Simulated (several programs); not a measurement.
# What each method gives for CaO2H2 (P-3m1)

Measured values to be reproduced:
- volume: 10.96 Å³ an atom (from the lattice constants; hexagonal a; 293.15 K; a printed reference work on crystal structures of layered cadmium iodide type compounds)

CaO2H2 (started from an entry of an open crystallographic database) with hydrogen sites as listed, relaxed with r2SCAN+rVV10 in the unnamed code, was computed with several methods. Space group P-3m1 (No. 164), trigonal; conventional cell a = 3.568 Å, c = 4.763 Å, 10.50 Å³ an atom. Around Ca lie 6 O at 2.36 Å; around H lie 1 O at 0.96 Å; around O lie 1 H at 0.96 Å and 3 Ca at 2.36 Å. The values are computed, spin-unpolarised.

```yaml
crystal:
  lattice:
    - [3.56766, 0.00000, 0.00000]
    - [-1.78383, 3.08969, 0.00000]
    - [0.00000, 0.00000, 4.76290]
  atoms:
    - { symbol: Ca, position: [0.00000, 0.00000, 0.00000] }
    - { symbol: H, position: [0.33333, 0.66667, 0.55747] }
    - { symbol: H, position: [0.66667, 0.33333, 0.44253] }
    - { symbol: O, position: [0.33333, 0.66667, 0.75977] }
    - { symbol: O, position: [0.66667, 0.33333, 0.24023] }
```

Gaps and times are for a single point on this cell; volume and bulk modulus come from each method's own relaxation or energy curve at fixed shape, which is too stiff where a cell has free coordinates or axes. Times are rough, from shared hosts (AMD EPYC 7R13 Processor; Arm Neoverse V1; Intel Xeon Processor @ 2.50GHz). A dagger marks a closed or tiny gap in a crystal that DFT finds insulating: a failure of the method or a wrong SCF state. A double dagger marks a value from a curve with shape and coordinates held. PM6 (MOPAC), PM7 (MOPAC), GFN1-xTB (tblite), GFN2-xTB (tblite) treat a cluster of cells at its zone centre, which samples few k points: where these miss a band edge, the gap comes out too large for that reason alone. Gaps from k meshes are read at a limited set of points (mesh, symmetry points, PBE's band edges), so each method's own least gap may be somewhat smaller. xTB and the PM methods were fitted mostly to molecules, and can miss a solid's gap by electronvolts. Minimal bases can be far off for gaps. Times of the plane-wave ladder aren't listed, since it ran on unlike processors and cards. Curves at held shape can't give the bulk modulus of a layered or molecular crystal, so none is listed. GLLB-SC's gap includes the derivative discontinuity. d marks a direct gap, i an indirect one (no mark: not told apart), a dash a value that wasn't computed or didn't pass its checks.

```
                              method              kind  gap (eV)  own volume (Å³/atom)  bulk modulus (GPa)  atoms computed  processor time
                          PBE-D3(BJ)         semilocal         –                 10.64                   –               5               –
                        r2SCAN+rVV10         semilocal         –                 10.50                   –               5               –
                              PBE-D4         semilocal         –                 10.81                   –               5               –
light PBE (260 eV and a coarse mesh)  light plane-wave    4.31 d                     –                   –               5             1 s
                         PM6 (MOPAC)    semi-empirical      8.95                     –                   –         cluster               –
                         PM7 (MOPAC)    semi-empirical      3.22                     –                   –         cluster               –
                   GFN1-xTB (tblite)     tight binding     1.22†                     –                   –         cluster               –
                                 PBE         semilocal    4.40 d                     –                   –               5               –
                   GFN2-xTB (tblite)     tight binding     1.39†                     –                   –         cluster               –
                                 LDA         semilocal    4.10 d                     –                   –               5               –
                      PBE/SZV (CP2K)       small basis    2.78 d                     –                   –               5               –
                              r2SCAN         semilocal    5.00 d                     –                   –               5               –
                     PBE/DZVP (CP2K)       small basis    4.38 d                11.01‡                   –               5               –
                      GLLB-SC (GPAW)   model potential      8.11                     –                   –               5               –
                            DDH-PBE0            hybrid    8.05 d                     –                   –               5               –
                                PBE0            hybrid    6.87 d                     –                   –               5               –
                               HSE06            hybrid    6.13 d                     –                   –               5               –
                             r2SCANh            hybrid    5.89 d                     –                   –               5               –
```

Against HSE06 (6.13 eV) and with closed or daggered gaps left aside, the nearest gap at the points sampled is that of r2SCANh (-0.24 eV) and the farthest that of PBE/SZV (CP2K) (-3.35 eV). HSE06 is only a yardstick of convenience: for gaps this wide it usually falls short of measured ones, so a larger value can be the better one.

Comparison with experiment:
- Volume, measured 10.96 Å³ an atom: PBE-D3(BJ) -2.9 %, r2SCAN+rVV10 -4.2 %, PBE-D4 -1.4 %.
The calculations are for a static lattice; samples hold vibrations, temperature and, in optical gaps, excitons. A measured value is shown where most reports agree with it, and only for the quantities listed.
